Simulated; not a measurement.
# BiRh (P6_3/mmc): reference runs

Reference runs on BiRh: the cell as given and a disturbed copy.

All numbers are computed with an electronic-structure code; they aren't measurements. Logs are shortened: lines on timing, memory, paths and dates and some standing lists are left out, and cuts for length are marked.

**1. The crystal as given**

Symmetry: P6_3/mmc, No. 194, hexagonal system. Conventional cell: a = 4.094 Å, b = 4.094 Å, c = 5.663 Å, α = 90.00°, β = 90.00°, γ = 120.00°. Bi (site symmetry -6m2) is surrounded by 6 Rh at 2.76 Å. Rh (site symmetry -3m) has 6 Bi at 2.76 Å and 2 Rh at 2.83 Å as nearest neighbours.

**2. Single point, PBE**

input.yaml

```yaml
crystal:
  lattice:
    - [4.094, 0.0, 0.0]
    - [-2.047, 3.5455080031, 0.0]
    - [0.0, 0.0, 5.663]
  atoms:
    - { symbol: Bi, position: [0.6666666667, 0.3333333333, 0.75] }
    - { symbol: Bi, position: [0.3333333333, 0.6666666667, 0.25] }
    - { symbol: Rh, position: [0.0, 0.0, 0.5] }
    - { symbol: Rh, position: [0.0, 0.0, 0.0] }
hamiltonian:
  xc: pbe
  pseudopotentials: { kind: paw }
kpoints:
  mp_grid: { grid: [8, 8, 5] }
scf:
  occupations: { method: fermi_dirac, width: 0.05 }
output:
  forces: true
  stress: true
  eigenvalues: true
```

Potentials or basis: built-in PAW.

Run with:

```
dft run input.yaml --threads 2 --pin off --max-ram 5120MiB --backend cpu --events-out ev --progress --plain --runs-dir out
```

Output:

```text
Warning: RAYON_NUM_THREADS=2 ignored (pool sized by the plan → 2); use --threads N
Engine: dft, aarch64-unknown-linux-gnu
Pseudopotentials: kind: paw
Pseudopotential: Bi, paw, valence charge 15, recommended cutoff 420 eV (normal), Bi.paw
Pseudopotential: Rh, paw, valence charge 17, recommended cutoff 420 eV (normal), Rh.paw
Functional definition: PBE
  parameter kappa = 0.804
  parameter beta = 0.06672455060314922
  exchange = pbe_x(kappa = kappa, mu = beta*pi^2/3)
  correlation = pbe_c(beta = beta)
Crystal: 4 atoms, lattice volume = 82.200 Å³
Basis set: ecut = 420 eV, 1603 PW (Γ), exchange–correlation on 60×60×80 points (8 copies of the dense FFT grid, shifted against one another)
Bands: 39, of which v1, the nominal top of the filled ones, is band 32 counted from 1 (31 counted from 0)
Symmetry: 24 space group operations
Space group: P63/mmc (ITA 194), of the structure as read, at distance tolerance 4.3e-5 Å
k-points: 30 of 320
Non-local potential: Bi, projectors of the file, l = 0: 2, l = 1: 2, l = 2: 2, l = 3: 2
Non-local potential: Rh, projectors of the file, l = 0: 3, l = 1: 2, l = 2: 2, l = 3: 1
PAW form: soft (Blöchl's): semilocal exchange-correlation on the pseudo side does not see the compensation charge
PAW one-centre angular grid: Bi, 590 points (default); XC on 64 Gauss nodes
PAW one-centre angular grid: Rh, 590 points (default); XC on 64 Gauss nodes
Initial density: superposition of atomic densities (neutral atoms: chi_scale 0, normalization atom), corrected by the library's trained network
Initial wavefunctions: pseudopotential atomic-orbital guess
Functional: x = pbe(κ = 0.804, μ = 0.2195149727645171), c = pbe(β = 0.06672455060314922)
SCF iter   1: F=—  HF=-37599.415361 eV  |F-HF|=—  |Δ(HF+E_count)|=         —  Δρ=3.08e-3  dr2=6.90e-3  ethr=1.77e-3  ⟨swp⟩=6.6  Hψ=4690  notcnv=0  defer=1
preconditioner: auto → Kerker (q_TF=auto, 2.617 Å⁻¹)  [metal: Δε(μ)=0.096 eV  Ē_g=15.815 eV  σ=0.050 eV  W_gap=0.44  n_scr=22 (ndim 8)  ℏωp=28.4 eV  f_vac=0.006  D(μ)=2.10/eV (n_scr^D=20)]
SCF iter   2: F=—  HF=-37599.416066 eV  |F-HF|=—  |Δ(HF+E_count)|=   7.05e-4  Δρ=1.44e-3  dr2=1.38e-3  ethr=1.08e-5  ⟨swp⟩=2.6  Hψ=2209  notcnv=0  defer=17
SCF iter   3: F=—  HF=-37599.416033 eV  |F-HF|=—  |Δ(HF+E_count)|=   3.36e-5  Δρ=3.47e-4  dr2=7.43e-5  ethr=2.15e-6  ⟨swp⟩=2.3  Hψ=1631  notcnv=0  defer=17
SCF iter   4: F=—  HF=-37599.416055 eV  |F-HF|=—  |Δ(HF+E_count)|=   2.19e-5  Δρ=7.96e-5  dr2=7.42e-6  ethr=1.16e-7  ⟨swp⟩=2.3  Hψ=1582  notcnv=0  defer=17
SCF iter   5: F=—  HF=-37599.416054 eV  |F-HF|=—  |Δ(HF+E_count)|=   8.74e-7  Δρ=2.70e-5  dr2=4.80e-7  ethr=1.16e-8  ⟨swp⟩=2.5  Hψ=1884  notcnv=0  defer=17
SCF iter   6: F=-37599.416054 eV  HF=-37599.416054 eV  |F-HF|=9.58e-9  |Δ(HF+E_count)|=   1.38e-7  Δρ=6.40e-6  dr2=3.87e-8  ethr=1.56e-10  ⟨swp⟩=9.5  Hψ=5390  notcnv=0
SCF 1 converged in 6 iterations: F = -37599.416054 eV  dr2 = 3.87e-8
SCF converged after 6 iterations
Free energy (F): -37599.416054 eV
Harris-Foulkes:  -37599.416054 eV  (|F-HF|=9.58e-9)
Internal energy: -37599.397890 eV  (E = F + TS)
E sigma→0 (E₀):  -37599.406972 eV
Entropy (-TS):   -0.018164 eV (-4.541 meV/atom)
Fermi energy:    16.436907 eV
--- Per-component energies (eV) ---
  E_band       = -379.907323
  E_kinetic    = 1763.591248
  E_local      = -6752.538197  (includes V_loc(G=0)·N_el)
  E_nonlocal   = 1838.587077
  E_hartree    = 2371.855266
  E_xc         = -746.476219
  E_vxc        = -846.523556  (∫ρ·V_xc dr)
  E_paw        = -28508.994578  (= ΣΔE_a)
  E_vpaw       = -1126.734032  (= ΣTr[D̂ρ^β])
  E_aug_tail   = 0.000886  (compensation charges beyond the density's cutoff)
  E_ewald      = -7565.423374
  E_smearing   = -0.018164  (= −TS)
  E_closure    = -0.000000  (closes the sum)
  Σ components = -37599.416054   (vs F -37599.416054, Δ=0.00e0)
--- Forces (eV/Å), atoms counted from 1 ---
  atom   1  Bi    -0.00000000    -0.00000000    -0.00000000
  atom   2  Bi    -0.00000000     0.00000000     0.00000000
  atom   3  Rh     0.00000000     0.00000000     0.00000000
  atom   4  Rh     0.00000000     0.00000000    -0.00000000
  max |Σ_I F_I| component: 5.55e-17 eV/Å
--- Stress (GPa, compression-positive) ---
        6.453581      -0.000000       0.000000
        0.000000       6.453581       0.000000
        0.000000       0.000000       6.030398
  P = ⅓ Tr σ = 6.3125 GPa (63.125 kbar)
--- Band table (eV; the first three rows and the last of 30) ---
  k-point 0: bands = ["-61.5982", "-61.5780", "-29.7276", "-29.5332", "-29.5332", "-29.5085", "-29.5085", "-29.4855", "-6.5137", "-6.5137", "-6.4562", "-6.4499", "-6.4499", "-6.4458", "-6.4304", "-6.4304", "-6.4090", "-6.4090", "3.2714", "6.1692", "10.6105", "12.0221", "12.0221", "12.6485", "13.6996", "13.6996", "14.3990", "14.3990", "15.4106", "15.4106", "17.7782", "17.7819", "17.7819", "19.7679", "19.8411", "20.9859", "20.9859", "21.5854", "23.2420"]
  k-point 1: bands = ["-61.5963", "-61.5799", "-29.7048", "-29.5308", "-29.5308", "-29.5108", "-29.5108", "-29.5089", "-6.5057", "-6.5057", "-6.4549", "-6.4521", "-6.4521", "-6.4465", "-6.4304", "-6.4304", "-6.4151", "-6.4151", "3.4498", "5.6806", "11.3064", "12.1870", "12.1870", "12.8433", "13.8139", "13.8139", "14.0812", "14.0812", "15.0918", "15.0918", "17.1277", "18.3412", "18.3412", "18.3457", "20.4233", "20.8169", "20.8169", "22.7683", "23.3677"]
  k-point 2: bands = ["-61.5912", "-61.5850", "-29.6448", "-29.5700", "-29.5247", "-29.5247", "-29.5170", "-29.5170", "-6.4852", "-6.4852", "-6.4631", "-6.4631", "-6.4518", "-6.4486", "-6.4298", "-6.4298", "-6.4255", "-6.4255", "3.9696", "4.7716", "12.6431", "12.6600", "12.6600", "13.1892", "13.3618", "13.3618", "14.1331", "14.1331", "14.5886", "14.5886", "16.2334", "16.6124", "19.3709", "19.3709", "20.2747", "20.2747", "21.5518", "22.9714", "23.7344"]
  k-point 29: bands = ["-61.5911", "-61.5849", "-29.6439", "-29.5696", "-29.5284", "-29.5272", "-29.5204", "-29.5194", "-6.4917", "-6.4872", "-6.4844", "-6.4478", "-6.4348", "-6.4265", "-6.4166", "-6.4164", "-6.4043", "-6.4041", "5.3661", "5.4049", "11.2843", "11.4740", "12.1964", "12.8459", "13.2302", "13.4172", "14.1225", "14.4483", "14.5074", "14.7744", "15.2462", "15.4055", "15.8569", "16.3141", "20.3030", "20.9889", "23.0343", "23.7422", "24.1163"]
```

Run time: 2.3 s. Hardware: 2 threads of Arm Neoverse V1, shared host; peak memory 0.39 GiB.

What came out:

```yaml
Free_energy: -37599.4161 eV
Pressure: 6.3 GPa
Band_gap_on_the_k_mesh: none (metal or under the smearing width)
```

Levels at points of the mesh, in eV from the Fermi level:
```tsv
k point	band 28	band 29	band 30	band 31	band 32	band 33	band 34	band 35	band 36	band 37
(0.00, 0.00, 0.00)	-2.04	-1.03	-1.03	1.34	1.35	1.35	3.33	3.40	4.55	4.55
(0.00, -0.50, 0.00)	-1.85	-1.83	-1.65	-1.21	-1.01	-0.97	0.06	2.87	5.22	5.29
```

Caveat: spin-orbit coupling is left out, which moves the levels of the heavy elements.

**3. Single point, PBE (atoms moved at random, drawn with an rms of 0.05 Å)**

input.yaml

```yaml
crystal:
  lattice:
    - [4.094, 0.0, 0.0]
    - [-2.047, 3.5455080031, 0.0]
    - [0.0, 0.0, 5.663]
  atoms:
    - { symbol: Bi, position: [0.654376, 0.334911, 0.739081] }
    - { symbol: Bi, position: [0.333948, 0.656842, 0.250067] }
    - { symbol: Rh, position: [0.000377, 0.004941, 0.50531] }
    - { symbol: Rh, position: [0.010658, 0.002658, 0.003829] }
hamiltonian:
  xc: pbe
  pseudopotentials: { kind: paw }
kpoints:
  mp_grid: { grid: [8, 8, 5] }
scf:
  occupations: { method: fermi_dirac, width: 0.05 }
output:
  forces: true
  stress: true
  eigenvalues: true
```

Potentials or basis: built-in PAW.

Run with:

```
dft run input.yaml --threads 2 --pin off --max-ram 5120MiB --backend cpu --events-out ev --progress --plain --runs-dir out
```

Output:

```text
Warning: RAYON_NUM_THREADS=2 ignored (pool sized by the plan → 2); use --threads N
[... 9 set-up lines as earlier in the session ...]
Crystal: 4 atoms, lattice volume = 82.200 Å³
Basis set: ecut = 420 eV, 1603 PW (Γ), exchange–correlation on 60×60×80 points (8 copies of the dense FFT grid, shifted against one another)
Bands: 39, of which v1, the nominal top of the filled ones, is band 32 counted from 1 (31 counted from 0)
Symmetry: 1 space group operations
Space group: P1 (ITA 1), of the structure as read, at distance tolerance 4.3e-5 Å
k-points: 162 of 320 (time reversal used)
[... 8 set-up lines as earlier in the session ...]
SCF iter   1: F=—  HF=-37599.358311 eV  |F-HF|=—  |Δ(HF+E_count)|=         —  Δρ=3.16e-3  dr2=7.71e-3  ethr=1.77e-3  ⟨swp⟩=6.4  Hψ=25125  notcnv=0  defer=13
preconditioner: auto → Kerker (q_TF=auto, 2.617 Å⁻¹)  [metal: Δε(μ)=0.069 eV  Ē_g=15.819 eV  σ=0.050 eV  W_gap=0.33  n_scr=22 (ndim 8)  ℏωp=28.4 eV  f_vac=0.006  D(μ)=2.26/eV (n_scr^D=22)]
SCF iter   2: F=—  HF=-37599.359066 eV  |F-HF|=—  |Δ(HF+E_count)|=   7.55e-4  Δρ=1.48e-3  dr2=1.67e-3  ethr=1.20e-5  ⟨swp⟩=2.5  Hψ=11401  notcnv=0  defer=105
SCF iter   3: F=—  HF=-37599.359021 eV  |F-HF|=—  |Δ(HF+E_count)|=   4.52e-5  Δρ=3.49e-4  dr2=1.15e-4  ethr=2.61e-6  ⟨swp⟩=2.5  Hψ=10107  notcnv=0  defer=105
SCF iter   4: F=—  HF=-37599.359019 eV  |F-HF|=—  |Δ(HF+E_count)|=   1.68e-6  Δρ=8.08e-5  dr2=1.38e-5  ethr=1.80e-7  ⟨swp⟩=2.2  Hψ=7762  notcnv=0  defer=105
SCF iter   5: F=—  HF=-37599.359021 eV  |F-HF|=—  |Δ(HF+E_count)|=   2.42e-6  Δρ=3.40e-5  dr2=1.54e-6  ethr=2.15e-8  ⟨swp⟩=2.2  Hψ=8594  notcnv=0  defer=105
SCF iter   6: F=—  HF=-37599.359021 eV  |F-HF|=—  |Δ(HF+E_count)|=   2.24e-9  Δρ=1.03e-5  dr2=1.52e-7  ethr=2.40e-9  ⟨swp⟩=2.1  Hψ=7988  notcnv=0  defer=105
SCF iter   7: F=-37599.359021 eV  HF=-37599.359021 eV  |F-HF|=9.49e-9  |Δ(HF+E_count)|=   5.53e-9  Δρ=4.37e-6  dr2=2.27e-8  ethr=1.56e-10  ⟨swp⟩=9.3  Hψ=26134  notcnv=0
SCF 1 converged in 7 iterations: F = -37599.359021 eV  dr2 = 2.27e-8
SCF converged after 7 iterations
Free energy (F): -37599.359021 eV
Harris-Foulkes:  -37599.359021 eV  (|F-HF|=9.49e-9)
Internal energy: -37599.339806 eV  (E = F + TS)
E sigma→0 (E₀):  -37599.349414 eV
Entropy (-TS):   -0.019215 eV (-4.804 meV/atom)
Fermi energy:    16.437639 eV
--- Per-component energies (eV) ---
  E_band       = -380.102526
  E_kinetic    = 1763.839466
  E_local      = -6759.532506  (includes V_loc(G=0)·N_el)
  E_nonlocal   = 1838.654001
  E_hartree    = 2375.151928
  E_xc         = -746.556598
  E_vxc        = -846.628390  (∫ρ·V_xc dr)
  E_paw        = -28509.005551  (= ΣΔE_a)
  E_vpaw       = -1126.739746  (= ΣTr[D̂ρ^β])
  E_aug_tail   = 0.000886  (compensation charges beyond the density's cutoff)
  E_ewald      = -7561.891432
  E_smearing   = -0.019215  (= −TS)
  E_closure    = 0.000000  (closes the sum)
  Σ components = -37599.359021   (vs F -37599.359021, Δ=0.00e0)
--- Forces (eV/Å), atoms counted from 1 ---
  atom   1  Bi     0.57697976     0.06211532     0.60913052
  atom   2  Bi    -0.13086306     0.41541611    -0.15876482
  atom   3  Rh    -0.19643284    -0.24199975    -0.32058117
  atom   4  Rh    -0.24967981    -0.23552875    -0.12978091
  max |Σ_I F_I| component: 4.05e-6 eV/Å
--- Stress (GPa, compression-positive) ---
        6.321421       1.260782       0.274934
        1.260782       7.592300       0.015187
        0.274934       0.015187       6.359555
  P = ⅓ Tr σ = 6.7578 GPa (67.578 kbar)
--- Band table (eV; the first three rows and the last of 162) ---
  k-point 0: bands = ["-61.6343", "-61.5453", "-29.7349", "-29.6001", "-29.5553", "-29.4899", "-29.4851", "-29.4470", "-6.5218", "-6.5130", "-6.4612", "-6.4544", "-6.4526", "-6.4459", "-6.4335", "-6.4314", "-6.4152", "-6.4041", "3.2606", "6.1661", "10.6093", "11.9728", "12.0586", "12.6460", "13.6815", "13.7006", "14.3867", "14.3924", "15.3810", "15.4233", "17.6603", "17.7525", "17.9735", "19.6323", "19.9812", "20.8645", "21.1107", "21.5822", "23.1131"]
  k-point 1: bands = ["-61.6339", "-61.5457", "-29.7133", "-29.5996", "-29.5550", "-29.5061", "-29.4903", "-29.4486", "-6.5130", "-6.5060", "-6.4601", "-6.4568", "-6.4545", "-6.4467", "-6.4338", "-6.4315", "-6.4198", "-6.4109", "3.4377", "5.6800", "11.2989", "12.1389", "12.2197", "12.8398", "13.7932", "13.8067", "14.0720", "14.0898", "15.0600", "15.1180", "17.1248", "18.2323", "18.3762", "18.4602", "20.4059", "20.7182", "20.9355", "22.7625", "23.2517"]
  k-point 2: bands = ["-61.6333", "-61.5463", "-29.6615", "-29.5988", "-29.5622", "-29.5500", "-29.4911", "-29.4503", "-6.4914", "-6.4883", "-6.4675", "-6.4650", "-6.4575", "-6.4483", "-6.4345", "-6.4315", "-6.4266", "-6.4223", "3.9469", "4.7827", "12.5357", "12.6649", "12.6930", "13.1742", "13.3545", "13.3971", "14.1220", "14.1337", "14.5765", "14.6112", "16.2355", "16.6297", "19.3419", "19.4095", "20.2359", "20.3157", "21.5581", "22.9661", "23.6494"]
  k-point 161: bands = ["-61.6331", "-61.5462", "-29.6609", "-29.5999", "-29.5632", "-29.5530", "-29.4923", "-29.4544", "-6.5050", "-6.4880", "-6.4831", "-6.4619", "-6.4548", "-6.4357", "-6.4138", "-6.4060", "-6.4018", "-6.3995", "5.2766", "5.3011", "10.7568", "11.1739", "12.6203", "13.1551", "13.2852", "13.7040", "14.2601", "14.5628", "14.7384", "14.8029", "14.8471", "15.0896", "17.2817", "18.4151", "18.7477", "19.7219", "20.8116", "21.9903", "24.7472"]
```

It took 20 s on 2 threads of Arm Neoverse V1, shared host; peak memory 0.6 GiB.

Results:

```
Free energy            : -37599.3590 eV
Pressure               : 6.8 GPa
Largest force          : 0.841 eV/Å
Band gap on the k mesh : none (metal or under the smearing width)
```

Forces on the atoms (eV/Å):
```
Bi   0.577  0.062  0.609
Bi  -0.131  0.415 -0.159
Rh  -0.196 -0.242 -0.321
Rh  -0.250 -0.236 -0.130
```

Caveat: spin-orbit coupling is left out, which moves the levels of the heavy elements.
